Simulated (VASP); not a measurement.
Input of a VASP 6.6.1 run:

Contents of INCAR:

```
PREC = Accurate
ENCUT = 520
EDIFF = 1E-7
ISMEAR = -5
SIGMA = 0.05
LREAL = F
LASPH = T
NELM = 80
ALGO = Normal
ISIF = 2
LWAVE = F
LCHARG = F
LMAXMIX = 4
LDAU = T
LDAUTYPE = 2
LDAUL = 2 -1
LDAUU = 3 0
LDAUJ = 0 0
LDAUPRINT = 1
METAGGA = R2SCAN
LMIXTAU = T
LORBIT = 11
NEDOS = 2001
```

KPOINTS

```
Automatic mesh
0
Gamma
  5 5 5
```

Contents of POSCAR:

```
AlPt3
1.0
    3.8899317400      0.0000000000      0.0000000000
    0.0000000000      3.8899317400      0.0000000000
    0.0000000000      0.0000000000      3.8899317400
Pt Al
3 1
Direct
    0.5000000000      0.0000000000      0.5000000000
    0.5000000000      0.5000000000      0.0000000000
    0.0000000000      0.5000000000      0.5000000000
    0.0000000000      0.0000000000      0.0000000000
```

Potentials or basis: VASP PAW PBE potentials, release 64 (Pt, Al).

Run with:

```console
$ cat potpaw_PBE.64/Pt/POTCAR potpaw_PBE.64/Al/POTCAR > POTCAR
$ mpirun -np 1 vasp_std > vasp.out
```

What does it give for the pressure?

-5.8 GPa.

Estimate the band gap on the k mesh.

none (metal or under the smearing width).

States per cell in windows of 1 eV (zero at the Fermi level; states under -8 eV left out):
| from (eV) | total | Pt2_d | Pt1_d | Pt3_d | Pt1_p | Pt2_p | Pt3_p |
| --- | --- | --- | --- | --- | --- | --- | --- |
| -8.0 | 1.13 | 0.15 | 0.15 | 0.15 | 0.02 | 0.02 | 0.02 |
| -7.0 | 3.49 | 0.69 | 0.69 | 0.69 | 0.06 | 0.06 | 0.06 |
| -6.0 | 5.04 | 1.38 | 1.38 | 1.38 | 0.06 | 0.06 | 0.06 |
| -5.0 | 4.68 | 1.27 | 1.27 | 1.27 | 0.08 | 0.08 | 0.08 |
| -4.0 | 4.19 | 1.14 | 1.14 | 1.14 | 0.09 | 0.09 | 0.09 |
| -3.0 | 6.10 | 1.76 | 1.76 | 1.76 | 0.08 | 0.08 | 0.08 |
| -2.0 | 4.04 | 1.15 | 1.15 | 1.15 | 0.08 | 0.08 | 0.08 |
| -1.0 | 3.03 | 0.75 | 0.75 | 0.75 | 0.11 | 0.11 | 0.11 |
| 0.0 | 0.97 | 0.26 | 0.26 | 0.26 | 0.03 | 0.03 | 0.03 |
| 1.0 | 0.64 | 0.12 | 0.12 | 0.12 | 0.03 | 0.03 | 0.03 |
| 2.0 | 1.81 | 0.29 | 0.29 | 0.29 | 0.10 | 0.10 | 0.10 |
| 3.0 | 1.10 | 0.13 | 0.13 | 0.13 | 0.07 | 0.07 | 0.07 |
| 4.0 | 0.75 | 0.08 | 0.08 | 0.08 | 0.04 | 0.04 | 0.04 |
| 5.0 | 0.95 | 0.07 | 0.07 | 0.07 | 0.05 | 0.05 | 0.05 |
| 6.0 | 0.62 | 0.04 | 0.04 | 0.04 | 0.04 | 0.04 | 0.04 |
| 7.0 | 0.05 | 0.00 | 0.00 | 0.00 | 0.00 | 0.00 | 0.00 |

Caveat: the PAW data sets were made with another functional, which shifts forces and pressure a little; U without spin polarisation on a metal has little footing; the U is typed as a test and isn't derived for this compound; tetrahedron occupations give inexact forces and stress in metals. Spin-orbit coupling is left out, which matters for the levels of Pt.

The VASP run behind this (4 atoms in its input) needed 81 s (wall time) on one MPI rank of AMD EPYC 7R13 (Zen 3). The host was shared with other jobs, which can slow a run.
